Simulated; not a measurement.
Runs of the program on YSb. Symmetry: Fm-3m, No. 225, cubic system. Conventional cell: a = 6.190 Å, b = 6.190 Å, c = 6.190 Å, α = 90.00°, β = 90.00°, γ = 90.00°. Sb (site symmetry m-3m) is surrounded by 6 Y at 3.10 Å. Y (site symmetry m-3m) is surrounded by 6 Sb at 3.10 Å.

| level | potentials or basis | spin | k mesh | pressure (GPa) | relaxed volume (Å³/atom) |
| --- | --- | --- | --- | --- | --- |
| BLYP | all-electron LAPW, scalar-relativistic | off | 8 × 8 × 8 | 0.0 | (b) |
| PBE | all-electron LAPW, relativistic spinors | SOC, no magnetisation | 6 × 6 × 6 | 0.0 | 29.83 |
| PBEsol | all-electron LAPW, scalar-relativistic | off | 8 × 8 × 8 | 0.0 | 28.63 |
| LDA | all-electron LAPW, scalar-relativistic | off | 8 × 8 × 8 | 0.0 | (a) |
| PBE | all-electron LAPW, scalar-relativistic | off | 8 × 8 × 8 | 0.0 | 29.87 |
| RPBE | all-electron LAPW, scalar-relativistic | off | 8 × 8 × 8 | 0.0 | 30.71 |
| revPBE | all-electron LAPW, scalar-relativistic | off | 8 × 8 × 8 | 0.0 | 30.50 |
| PBE | all-electron LAPW, scalar-relativistic | off | 6 × 6 × 6 | 0.0 | 29.89 |

Alike in all rows: task relaxation of cell and atoms; cell relaxed; smearing fermi-dirac 0.05 eV; basis error allowed 0.001 eV/atom.

**Question.** Fill in the values left out.

**Answer.** (a) 27.85; (b) 31.39.

Caveats: the k mesh is thin for a metal, which can move the energy by tens of meV per atom (some runs).

Wall times with 2 atoms in the input: PBE cell relaxation (2 runs), 4.7 to 7.5 s each; revPBE cell relaxation, 7.1 s; RPBE cell relaxation, 8.3 s; BLYP cell relaxation, 8.6 s; PBEsol cell relaxation, 8.9 s; LDA cell relaxation, 9.3 s; PBE cell relaxation with spin-orbit coupling, 32 s. They ran on one thread of AMD EPYC 9R45 (Zen 5). This isn't a like-for-like benchmark. The hosts were shared, so the times are rough. The program was a development build.
